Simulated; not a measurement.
**Where the states of AgCl lie**

```cif
data_structure
_symmetry_space_group_name_H-M 'P2_1/m'
_symmetry_Int_Tables_number 11
_cell_length_a 3.9269
_cell_length_b 4.0030
_cell_length_c 5.5994
_cell_angle_alpha 90.000
_cell_angle_beta 95.628
_cell_angle_gamma 90.000
_cell_volume 87.60
loop_
_atom_site_label
_atom_site_type_symbol
_atom_site_symmetry_multiplicity
_atom_site_Wyckoff_symbol
_atom_site_fract_x
_atom_site_fract_y
_atom_site_fract_z
_atom_site_occupancy
Ag1 Ag 2 e 0.18402 0.25000 0.21808 1
Cl1 Cl 2 e 0.70766 0.75000 0.26256 1
```

The runs use the primitive cell with vectors (3.927, 0.000, 0.000), (0.000, 4.003, 0.000), (-0.549, 0.000, 5.572) Å, to which the k mesh refers.

Symmetry: P2_1/m, No. 11, monoclinic system. The conventional cell has a = 3.927 Å, b = 4.003 Å, c = 5.599 Å, α = 90.00°, β = 95.63°, γ = 90.00°. Ag (site symmetry m) has 6 Cl at 2.77 to 2.90 Å as nearest neighbours. Cl (site symmetry m) is surrounded by 6 Ag at 2.77 to 2.90 Å.

The cell is the one relaxed in the Materials Project (mp-570687), not relaxed further here; entries there can be hypothetical.

The calculation used DFT, r2SCAN, all-electron LAPW, scalar-relativistic.

The runs use a Γ-centred 8×8×6 k mesh, Fermi–Dirac smearing of 0.03 eV, basis error target 0.5 meV/atom, no spin polarisation.

Question: Where is the centre of the filled Ag 4d states between -13 eV and the top of the filled states?

Answer: -2.14 eV from the valence-band top.

Question: Tabulate the density of states.

Answer: States per eV and cell, averaged over 0.6 eV, from -5.3 to 6.5 eV, with energies (bin centres) from the valence-band top; empty bins are left out. The partial columns, the largest 3 alone, are projections on Löwdin-orthogonalised atomic shells (those that the program's projection atoms carry: the occupied ones and, for some elements, an empty d or f shell; other empty shells have no column), summed over atoms of an element. Weights on diffuse s and p shells depend on that basis and aren't pure angular character.
```tsv
E (eV)	total	Ag 4d	Cl 3p	Ag 5s
-5.1	0.24	0.03	0.16	0.05
-4.5	5.01	0.99	3.41	0.58
-3.9	8.07	2.88	4.96	0.16
-3.3	5.92	2.26	3.56	0.04
-2.7	2.67	2.13	0.51	0.01
-2.1	15.35	14.45	0.77	0.06
-1.5	7.83	5.86	1.73	0.14
-0.9	5.15	2.94	2.06	0.07
-0.3	3.10	1.58	1.48	0.01
1.5	0.01	0.00	0.00	0.01
2.1	0.11	0.00	0.01	0.07
2.7	0.21	0.00	0.04	0.14
3.3	0.60	0.01	0.10	0.42
3.9	1.61	0.02	0.25	1.15
4.5	2.16	0.02	0.32	1.47
5.1	1.56	0.01	0.20	0.97
5.7	0.42	0.00	0.04	0.19
6.3	0.81	0.00	0.05	0.18
```

The run behind this (4 atoms in its input) took 1.7 min on one thread of Arm Neoverse V2. The command was `dft run input.yaml --threads 1 --pin off --max-ram 4096MiB --backend cpu --events-out ev --progress --plain --runs-dir out`. The host was shared, so the time is rough. The program was a development build.
